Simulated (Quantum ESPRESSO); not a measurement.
Runs of Quantum ESPRESSO 7.5 on Mo2C. Symmetry: P-3m1, No. 164, trigonal system. The conventional cell has a = 3.056 Å, b = 3.056 Å, c = 4.639 Å, α = 90.00°, β = 90.00°, γ = 120.00°. Mo (site symmetry 3m) has 3 C at 2.11 Å as nearest neighbours. C (site symmetry -3m) has 6 Mo at 2.11 Å as nearest neighbours. The cell comes from a database or a generator and needn't be the stable form of this composition.

```tsv
level	U	mixing beta	gap on the mesh (eV)	pressure (GPa)	largest force (eV/Å)
PBEsol+U	Mo d U = 1 eV	0.3	none	(a)	0.13
PBEsol+U	Mo d U = 4 eV	0.3	none	-6.0	(c)
PBEsol+U	Mo d U = 8 eV	0.3	none	-1.3	0.18
PBEsol+U	Mo d U = 2 eV	0.3	none	-6.4	0.11
PBEsol+U	Mo d U = 6 eV	0.3	none	-5.3	0.08
PBEsol	-	0.5	none	(b)	(d)
PBEsol+U	Mo d U = 5 eV	0.3	none	-5.7	0.08
PBEsol+U	Mo d U = 3 eV	0.3	none	-6.2	0.10
```

Alike in all rows: task single point; potentials or basis GBRV 1.5 PBEsol; no spin polarisation; cell as given; k mesh 10 × 10 × 6; cutoff (eV) 612; smearing fermi-dirac 0.05 eV.

Q: Estimate the missing entries.

A: (a) -6.5; (b) -6.6; (c) 0.09; (d) 0.14.

Caveats: U without spin polarisation on a metal has little footing (some runs); the U is typed as a test and isn't derived for this compound (some runs).

A k mesh can miss the band edges, and the runs leave out spin-orbit coupling on Mo.

A gap of «none» marks a metal or a gap under the smearing width.

Wall times with 3 atoms in the input: PBEsol single point, 36 s; PBEsol+U single point (7 runs), 52 to 99 s each. They ran on 2 MPI ranks of Intel Xeon at 2.5 GHz (Skylake/Cascade Lake). Each time covers all that its run computed. The hosts were shared, so the times are rough.
